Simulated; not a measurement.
TaSe2:

```xyz
6
Lattice="1.7465 1.0083 13.2283 -1.7465 1.0083 13.2283 0.0000 -2.0167 13.2283" Properties=species:S:1:pos:R:3 pbc="T T T"
Ta    0.0000    0.0000    3.3017
Ta    0.0000    0.0000   36.3804
Se    0.0000    0.0000   14.8749
Se    0.0000    0.0000    8.2892
Se    0.0000    0.0000   18.1905
Se    0.0000    0.0000   24.7871
```

Measurements of this composition are mostly on another form, of space group No. 194.

| Item | Value |
| --- | --- |
| Program | unnamed code |
| Task | single point |
| Functional | PBE |
| Potentials or basis | built-in PAW |
| Cutoff | 420 eV (not typed: the program's choice for these potentials) |
| k mesh | 9 × 9 × 9 |
| Occupations | fermi-dirac, width 0.05 eV |
| Spin | no spin polarisation |

On this cell: pressure 0.9 GPa; largest force 0.311 eV/Å; band gap on the k mesh none (metal or under the smearing width).

The same run follows on a disturbed copy (atoms moved at random, drawn with an rms of 0.05 Å):

```
CELL_PARAMETERS angstrom
1.74649 1.00833 13.22830
-1.74649 1.00833 13.22830
0.00000 -2.01667 13.22830
ATOMIC_POSITIONS crystal
Ta 0.06682 0.09169 0.09283
Ta 0.91029 0.92988 0.90568
Se 0.38016 0.37152 0.37529
Se 0.21165 0.19673 0.22487
Se 0.44489 0.46410 0.46601
Se 0.61189 0.62514 0.63332
```

**Question.** What changes?

**Answer.** The energy (extrapolated to zero smearing) moves by +37.7 meV/atom; pressure 4.1 GPa; largest force 2.361 eV/Å; band gap on the k mesh none (metal or under the smearing width).

Forces on the atoms (eV/Å):
```
Ta   0.475  0.226 -0.137
Ta   0.313 -0.556  1.829
Se  -0.377 -0.184 -0.303
Se  -0.370  0.431 -2.292
Se  -0.097 -0.042  0.448
Se   0.056  0.125  0.455
```

Stress tensor (GPa, compression positive):
```
 2.61  0.66  1.24
 0.66  3.12 -0.23
 1.24 -0.23  6.48
```

Run times: of two timed runs behind this (PBE single point; inputs of 6 atoms), the shorter needed 30 s of wall time and the longer 2 min, on 2 threads of Arm Neoverse V1. Launch command: `dft run input.yaml --threads 2 --pin off --max-ram 5120MiB --backend cpu --events-out ev --progress --plain --runs-dir out`. The hosts were shared, and the program was a development build.
